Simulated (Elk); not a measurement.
## CrCuO2 (R-3m): Fourier components of the computed spin density

```
Cr Cu O
1.0
     1.48670    0.85835    5.70000
    -1.48670    0.85835    5.70000
     0.00000   -1.71669    5.70000
Cr Cu O
1 1 2
Direct
  0.50000 0.50000 0.50000
  0.00000 0.00000 0.00000
  0.10792 0.10792 0.10792
  0.89208 0.89208 0.89208
```

The geometry is a structure as deposited in COD, held fixed and not relaxed.

Functional, mesh and filling: LDA, 10×10×10 k mesh, Fermi–Dirac smearing of 0.08 eV. Elk is version 11.2.3 with local patches, all-electron APW+lo. Site moments are integrated in spheres about the atoms. Seed fields start moments on Cr1↑.

Site moments (μB): Cr1 2.49, Cu2 0.02, O3 0.00, O4 0.00. Cell moment 3.00 μB.

F_M is the Fourier component of the spin density over the cell (no orbital part, no thermal factor), F_c that of the electron density; indices refer to the reciprocal vectors of the cell shown.

```
   h k l  equivalent reflections  sin θ/λ (1/Å)  size of F_M (μB/cell)  size of F_c (e/cell)
   0 0 0                       1          0.000                  2.999                 69.00
   1 1 1                       2          0.088                  2.576                  1.46
   2 2 2                       2          0.175                      ?                 35.57
  -1 0 0                       6          0.196                  1.859                 14.46
 -1 0 -1                       6          0.203                  1.795                     ?
-2 -1 -1                       6          0.227                  1.619                 29.56
-2 -2 -1                       6          0.243                  1.389                  4.70
   3 3 3                       2          0.263                  1.314                 14.44
   2 2 3                       6          0.282                  1.204                  5.29
   2 3 3                       6          0.304                  0.924                 39.64
  1 -1 0                       6          0.336                  0.908                 39.52
 0 -1 -2                      12          0.348                  0.812                  1.35
-4 -4 -4                       2          0.351                  0.840                 29.46
-4 -3 -3                       6          0.351                  0.795                 37.56
   3 4 4                       6          0.376                  0.596                  6.86
-1 -3 -2                      12          0.379                  0.622                 25.93
 1 -1 -1                       6          0.389                  0.605                  9.04
   0 0 2                       6          0.393                  0.680                 30.31
   0 2 2                       6          0.406                  0.473                 23.01
-3 -1 -1                       6          0.415                  0.628                  1.54
   4 4 5                       6          0.427                  0.498                  0.54
   3 2 4                      12          0.427                  0.433                  9.49
   5 5 5                       2          0.439                  0.516                  0.10
   1 3 3                       6          0.439                  0.301                  4.07
-4 -5 -5                       6          0.453                  0.390                 20.92
-4 -2 -2                       6          0.453                  0.495                 29.46
-5 -4 -3                      12          0.486                  0.274                 23.24
-4 -2 -4                       6          0.486                  0.133                 28.74
   3 5 3                       6          0.504                  0.347                  5.20
   6 5 5                       6          0.507                  0.322                 23.17
  1 0 -2                      12          0.515                  0.311                  6.78
  2 1 -1                      12          0.517                  0.278                 24.25
   6 6 6                       2          0.526                  0.326                 27.20
 0 -1 -3                      12          0.527                  0.310                     ?
-6 -5 -6                       6          0.534                  0.244                  5.52
   3 2 0                      12          0.534                  0.174                  1.01
```

Problem. Fill in "size of F_c (e/cell)" for the row "-1 0 -1".

Solution. 43.44.

Problem. Give the missing entry: row "2 2 2", column "size of F_M (μB/cell)".

Solution. 1.973.

Problem. Give the missing entry: row "0 -1 -3", column "size of F_c (e/cell)".

Solution. 18.91.

Problem. One atom carries nearly all of the moment. What form factor |F_M|/|F_M(000)| does (-1 0 -1) give?

Solution. 0.60 at sin θ/λ = 0.203 1/Å.

Elk makes no search for lower states. None of this fixes the real material's magnetic order: only patterns that fit the cell were computed, without spin fluctuations and on one mesh and smearing, with a functional that can overstate moments.

Cost: a run of the Elk calculation behind this (4 atoms in its input) took 10 min of wall time on 2 threads of Arm Neoverse V1. The command was `OMP_NUM_THREADS=2 elk`. The host was shared, so the time is rough.
